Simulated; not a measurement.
# Ag3Au (Pm-3m): notebook

One crystal, Ag3Au, is run at these levels: PBE, PBEsol; tasks: single point, relaxation of cell and atoms.

Everything below comes from runs of the program. Logs are shortened: lines on timing, memory, paths and dates and some standing lists are left out, and cuts for length are marked.

### Step 1. Starting point

Symmetry: Pm-3m, No. 221, cubic system. The conventional cell has a = 4.111 Å, b = 4.111 Å, c = 4.111 Å, α = 90.00°, β = 90.00°, γ = 90.00°. Around Au (site symmetry m-3m) lie 12 Ag at 2.91 Å. Ag (site symmetry 4/mmm) is surrounded by 4 Au at 2.91 Å and 8 Ag at 2.91 Å.

The cell comes from a database or a generator and needn't be the stable form of this composition.

### Step 2. Single point, PBE, collinear spin, random start (volume scaled by 0.96)

Input file run.py:

```python
import json

import ase.io
import numpy as np

import dft as az

atoms = ase.io.read("Ag3Au.cif")
atoms.info.pop("occupancy", None)
atoms.set_initial_magnetic_moments([-0.24, 0.0, 0.0, 0.0])

calculation = (
    az.Crystal.from_ase(atoms)
    .calculation()
    .kpoints(7, 7, 7)
    .functional("pbe")
    .pseudopotentials(kind="nc", source="spms")
    .spin("collinear")
    .mixing(algorithm="broyden", beta=0.5)
    .occupations(method="cold", width=0.2)
    .forces()
    .stress()
)
outcome = calculation.run(threads=2, events_out="events.jsonl")

report = outcome.report
for line in open("events.jsonl"):
    event = json.loads(line)
    if event["event"] == "scf_iter":
        d = event["data"]
        print(f"SCF {d['iter']:3d}  HF = {d['harris_foulkes_ev']:.6f} eV  dr2 = {d['dr2_ev']:.2e} eV")
    elif event["event"] in ("relax_step", "md_step"):
        d = event["data"]
        print(f"{event['event']} {d['step']:3d}  E = {d['lagrangian_ev']:.6f} eV")
np.set_printoptions(precision=5, suppress=True, linewidth=110)
print("converged:", report["converged"], "after", report["n_iterations"], "iterations")
print(f"free energy {report['free_energy_ev']:.6f} eV, Fermi level {report['fermi_energy_ev']:.4f} eV")
for key in ("band_edges_ev", "magnetization_mub", "site_moments_mub", "site_moments_nc_mub", "forces_ev_ang",
                "stress_gpa"):
    if report.get(key) is not None:
        print(key, np.array(report[key]), sep="\n")
```

Input file Ag3Au.cif:

```cif
data_Ag3Au
_cell_length_a 4.05553108
_cell_length_b 4.05553108
_cell_length_c 4.05553108
_cell_angle_alpha 90.00000000
_cell_angle_beta 90.00000000
_cell_angle_gamma 90.00000000
_space_group_name_H-M_alt 'Pm-3m'
_space_group_name_Hall '-P 4 2 3'
_space_group_IT_number 221
loop_
_space_group_symop_operation_xyz
'x,y,z'
'-x,-y,-z'
'-y,x,z'
'y,-x,-z'
'-x,-y,z'
'x,y,-z'
'y,-x,z'
'-y,x,-z'
'x,-y,-z'
'-x,y,z'
'-y,-x,-z'
'y,x,z'
'-x,y,-z'
'x,-y,z'
'y,x,-z'
'-y,-x,z'
'z,x,y'
'-z,-x,-y'
'z,-y,x'
'-z,y,-x'
'z,-x,-y'
'-z,x,y'
'z,y,-x'
'-z,-y,x'
'-z,x,-y'
'z,-x,y'
'-z,-y,-x'
'z,y,x'
'-z,-x,y'
'z,x,-y'
'-z,y,x'
'z,-y,-x'
'y,z,x'
'-y,-z,-x'
'x,z,-y'
'-x,-z,y'
'-y,z,-x'
'y,-z,x'
'-x,z,y'
'x,-z,-y'
'-y,-z,x'
'y,z,-x'
'-x,-z,-y'
'x,z,y'
'y,-z,-x'
'-y,z,x'
'x,-z,y'
'-x,z,-y'
loop_
_atom_site_label
_atom_site_type_symbol
_atom_site_symmetry_multiplicity
_atom_site_Wyckoff_symbol
_atom_site_fract_x
_atom_site_fract_y
_atom_site_fract_z
_atom_site_occupancy
Au1 Au 1 a 0.0000000000 0.0000000000 0.0000000000 1
Ag1 Ag 3 c 0.5000000000 0.5000000000 0.0000000000 1
```

Potentials or basis: SPMS NC.

Launch:

```console
$ python run.py
```

Standard output:

```text
DeckWarning: basis.ecutwfc = 598.650497411736 eV, auto-derived from the records' recommended cutoffs: set by Ag (normal level)
PlacementWarning: RAYON_NUM_THREADS=2 ignored (pool sized by the plan → 2); use plan(threads=…)
RunWarning: the starting moments were not kept: the SCF closed with an absolute magnetisation of 1.3e-6 μB, where they sum to 0.24 μB in size (1 site). That is at most 0.1 of that sum. Measured as dr2_m measures the in/out step, that magnetisation stands 1.4e-13 eV from none, at or under the dr2_threshold of 1.0e-7 eV: it is no larger than a step whose dr2_m would equal this threshold. The system may hold no moment; this SCF sho [...]
SCF   1  HF = -16050.941751 eV  dr2 = 1.41e+01 eV
SCF   2  HF = -16048.322479 eV  dr2 = 9.01e-01 eV
SCF   3  HF = -16048.136425 eV  dr2 = 1.42e-01 eV
SCF   4  HF = -16048.107459 eV  dr2 = 1.07e-02 eV
SCF   5  HF = -16048.106108 eV  dr2 = 4.65e-04 eV
SCF   6  HF = -16048.106178 eV  dr2 = 1.53e-04 eV
SCF   7  HF = -16048.106224 eV  dr2 = 2.88e-05 eV
SCF   8  HF = -16048.106240 eV  dr2 = 3.85e-06 eV
SCF   9  HF = -16048.106240 eV  dr2 = 1.21e-07 eV
SCF  10  HF = -16048.106240 eV  dr2 = 1.17e-08 eV
SCF  11  HF = -16048.106240 eV  dr2 = 2.38e-09 eV
SCF  12  HF = -16048.106240 eV  dr2 = 7.37e-11 eV
converged: True after 12 iterations
free energy -16048.106240 eV, Fermi level 19.4573 eV
magnetization_mub
3.7527280483118375e-07
site_moments_mub
[-0.  0.  0.  0.]
forces_ev_ang
[[-0.  0.  0.]
 [ 0.  0.  0.]
 [ 0. -0.  0.]
 [ 0. -0. -0.]]
stress_gpa
[[8.51681 0.      0.     ]
 [0.      8.51681 0.     ]
 [0.      0.      8.51681]]
```

engine_input.yaml:

```text
crystal:
  lattice:
    - [4.05553108, 0.0, 0.0]
    - [0.0, 4.05553108, 0.0]
    - [0.0, 0.0, 4.05553108]
  atoms:
    - { symbol: Au, position: [0.0, 0.0, 0.0], spin: -0.24 }
    - { symbol: Ag, position: [0.5, 0.5, 0.0], spin: 0.0 }
    - { symbol: Ag, position: [0.0, 0.5, 0.5], spin: 0.0 }
    - { symbol: Ag, position: [0.5, 0.0, 0.5], spin: 0.0 }
kpoints:
  mp_grid:
    grid: [7, 7, 7]
hamiltonian:
  xc: pbe
  pseudopotentials:
    kind: nc
    source: spms
magnetization:
  spin_polarized: true
scf:
  mixing:
    algorithm: broyden
    beta: 0.5
  occupations:
    method: cold
    width: 0.2
output:
  forces: true
  stress: true
```

Run time: 6.4 s. Hardware: 2 threads of Arm Neoverse V2, shared host; peak memory 0.53 GiB.

These settings aren't checked as converged (typed here: scf.mixing.algorithm = broyden; scf.mixing.beta = 0.5; scf.occupations.method = cold; scf.occupations.width = 0.2): the numbers below hold their error.

What came out:

```
Free energy     : -16048.1062 eV
Pressure        : 8.5 GPa
Net moment      : 0.00 μB per cell
Absolute moment : 0.00 μB per cell
```

Caveat: the starting moments weren't kept.

### Step 3. Relaxation of cell and atoms, PBEsol

run.py: that of step 2 with these lines changed.

```diff
@@ -9,3 +9,2 @@
 atoms.info.pop("occupancy", None)
-atoms.set_initial_magnetic_moments([-0.24, 0.0, 0.0, 0.0])
 
@@ -15,7 +14,6 @@
     .kpoints(7, 7, 7)
-    .functional("pbe")
-    .pseudopotentials(kind="nc", source="spms")
-    .spin("collinear")
-    .mixing(algorithm="broyden", beta=0.5)
-    .occupations(method="cold", width=0.2)
+    .functional("pbesol")
+    .pseudopotentials(kind="nc")
+    .occupations(method="gaussian", width=0.1)
+    .relax(force_tolerance=0.01, max_steps=40, cell=True, stress_tolerance=0.05)
     .forces()
```

Ag3Au.cif: that of step 2 with these lines changed.

```diff
@@ -1,5 +1,5 @@
 data_Ag3Au
-_cell_length_a 4.05553108
-_cell_length_b 4.05553108
-_cell_length_c 4.05553108
+_cell_length_a 4.11109320
+_cell_length_b 4.11109320
+_cell_length_c 4.11109320
 _cell_angle_alpha 90.00000000
```

Potentials or basis: PseudoDojo standard.

Launch:

```console
$ python run.py
```

Standard output:

```text
DeckWarning: basis.ecutwfc = 1115.666836 eV, auto-derived from the records' recommended cutoffs: set by Ag (normal level)
PlacementWarning: RAYON_NUM_THREADS=2 ignored (pool sized by the plan → 2); use plan(threads=…)
SCF   1  HF = -16661.922018 eV  dr2 = 3.09e+01 eV
SCF   2  HF = -16656.893597 eV  dr2 = 6.79e-01 eV
SCF   3  HF = -16656.744076 eV  dr2 = 2.10e-01 eV
SCF   4  HF = -16656.685402 eV  dr2 = 1.71e-02 eV
SCF   5  HF = -16656.681310 eV  dr2 = 5.38e-04 eV
SCF   6  HF = -16656.681318 eV  dr2 = 3.37e-05 eV
SCF   7  HF = -16656.681095 eV  dr2 = 2.39e-06 eV
SCF   8  HF = -16656.681095 eV  dr2 = 1.40e-07 eV
SCF   9  HF = -16656.681095 eV  dr2 = 3.98e-09 eV
relax_step   1  E = -16656.681095 eV
SCF   1  HF = -16656.647472 eV  dr2 = 9.86e-02 eV
SCF   2  HF = -16656.624055 eV  dr2 = 1.30e-02 eV
SCF   3  HF = -16656.620909 eV  dr2 = 1.28e-03 eV
SCF   4  HF = -16656.620618 eV  dr2 = 1.44e-04 eV
SCF   5  HF = -16656.620354 eV  dr2 = 6.87e-06 eV
SCF   6  HF = -16656.620354 eV  dr2 = 7.61e-07 eV
SCF   7  HF = -16656.620354 eV  dr2 = 4.21e-08 eV
relax_step   2  E = -16656.620354 eV
SCF   1  HF = -16656.737524 eV  dr2 = 4.60e-02 eV
SCF   2  HF = -16656.727931 eV  dr2 = 1.08e-02 eV
SCF   3  HF = -16656.725151 eV  dr2 = 8.82e-04 eV
SCF   4  HF = -16656.724954 eV  dr2 = 5.52e-05 eV
SCF   5  HF = -16656.724959 eV  dr2 = 8.75e-06 eV
SCF   6  HF = -16656.724952 eV  dr2 = 5.36e-07 eV
SCF   7  HF = -16656.724734 eV  dr2 = 3.63e-08 eV
SCF   8  HF = -16656.724734 eV  dr2 = 3.24e-09 eV
SCF   9  HF = -16656.724734 eV  dr2 = 6.52e-11 eV
SCF  10  HF = -16656.724734 eV  dr2 = 4.63e-12 eV
relax_step   3  E = -16656.724734 eV
SCF   1  HF = -16656.726239 eV  dr2 = 3.86e-04 eV
SCF   2  HF = -16656.725927 eV  dr2 = 5.61e-05 eV
SCF   3  HF = -16656.725913 eV  dr2 = 5.10e-06 eV
SCF   4  HF = -16656.725912 eV  dr2 = 4.10e-07 eV
SCF   5  HF = -16656.725912 eV  dr2 = 2.63e-08 eV
relax_step   4  E = -16656.725912 eV
SCF   1  HF = -16656.725883 eV  dr2 = 3.06e-06 eV
SCF   2  HF = -16656.725887 eV  dr2 = 4.34e-07 eV
SCF   3  HF = -16656.725887 eV  dr2 = 3.12e-08 eV
SCF   4  HF = -16656.725887 eV  dr2 = 2.46e-09 eV
relax_step   5  E = -16656.725887 eV
SCF   1  HF = -16656.724434 eV  dr2 = 5.27e-07 eV
SCF   2  HF = -16656.724211 eV  dr2 = 1.31e-07 eV
SCF   3  HF = -16656.724212 eV  dr2 = 1.71e-08 eV
SCF   4  HF = -16656.724212 eV  dr2 = 9.57e-10 eV
SCF   5  HF = -16656.724212 eV  dr2 = 2.21e-11 eV
relax_step   6  E = -16656.724212 eV
SCF   1  HF = -16656.724256 eV  dr2 = 4.14e-06 eV
SCF   2  HF = -16656.724261 eV  dr2 = 6.06e-07 eV
SCF   3  HF = -16656.724260 eV  dr2 = 5.46e-08 eV
SCF   4  HF = -16656.724260 eV  dr2 = 4.39e-09 eV
relax_step   7  E = -16656.724260 eV
SCF   1  HF = -16656.724442 eV  dr2 = 1.96e-08 eV
SCF   2  HF = -16656.724212 eV  dr2 = 4.81e-09 eV
SCF   3  HF = -16656.724212 eV  dr2 = 1.20e-09 eV
SCF   4  HF = -16656.724212 eV  dr2 = 9.12e-10 eV
SCF   5  HF = -16656.724212 eV  dr2 = 1.82e-10 eV
SCF   6  HF = -16656.724212 eV  dr2 = 3.88e-11 eV
relax_step   8  E = -16656.724212 eV
converged: True after 6 iterations
free energy -16656.724212 eV, Fermi level 18.3897 eV
magnetization_mub
0.0
forces_ev_ang
[[ 0. -0.  0.]
 [ 0.  0. -0.]
 [-0.  0.  0.]
 [-0. -0.  0.]]
stress_gpa
[[-0.00107  0.       0.     ]
 [ 0.      -0.00107  0.     ]
 [ 0.       0.      -0.00107]]
```

engine_input.yaml:

```text
crystal:
  lattice:
    - [4.1110932, 0.0, 0.0]
    - [0.0, 4.1110932, 0.0]
    - [0.0, 0.0, 4.1110932]
  atoms:
    - { symbol: Au, position: [0.0, 0.0, 0.0] }
    - { symbol: Ag, position: [0.5, 0.5, 0.0] }
    - { symbol: Ag, position: [0.0, 0.5, 0.5] }
    - { symbol: Ag, position: [0.5, 0.0, 0.5] }
kpoints:
  mp_grid:
    grid: [7, 7, 7]
hamiltonian:
  xc: pbesol
  pseudopotentials:
    kind: nc
scf:
  occupations:
    method: gaussian
    width: 0.1
relax:
  f_tol: 0.01
  max_steps: 40
  cell:
    stress_tol: 0.05
output:
  forces: true
  stress: true
```

Wall time 34 s (2 threads of Arm Neoverse V2, shared host); peak memory 0.64 GiB.

What came out:

```yaml
Free_energy: -16656.7242 eV
Relaxed_volume: 16.68 Å³/atom
Relaxed_cell: a = 4.056 Å, b = 4.056 Å, c = 4.056 Å, α = 90.00°, β = 90.00°, γ = 90.00°
Space_group_after_relaxing_to_0.05_Å: Pm-3m (No. 221)
Energy_gained_by_relaxing: 10.8 meV/atom
Ionic_steps: 7
Pressure_after_relaxing: 0.0 GPa
```

The path:
```csv
step,energy change (eV),largest force (eV/Å),volume (Å³)
1,0.0000,0.0000,69.48
2,-0.0436,0.0000,67.13
3,-0.0448,0.0000,66.73
4,-0.0448,0.0000,66.77
5,-0.0431,0.0000,66.77
6,-0.0432,0.0000,66.72
7,-0.0431,0.0000,66.72
```

Final structure:
```xyz
4
Lattice="4.0560 0.0000 0.0000 0.0000 4.0560 0.0000 0.0000 0.0000 4.0560" Properties=species:S:1:pos:R:3 pbc="T T T"
Au    0.0000    0.0000    0.0000
Ag    2.0280    2.0280    0.0000
Ag    0.0000    2.0280    2.0280
Ag    2.0280    0.0000    2.0280
```
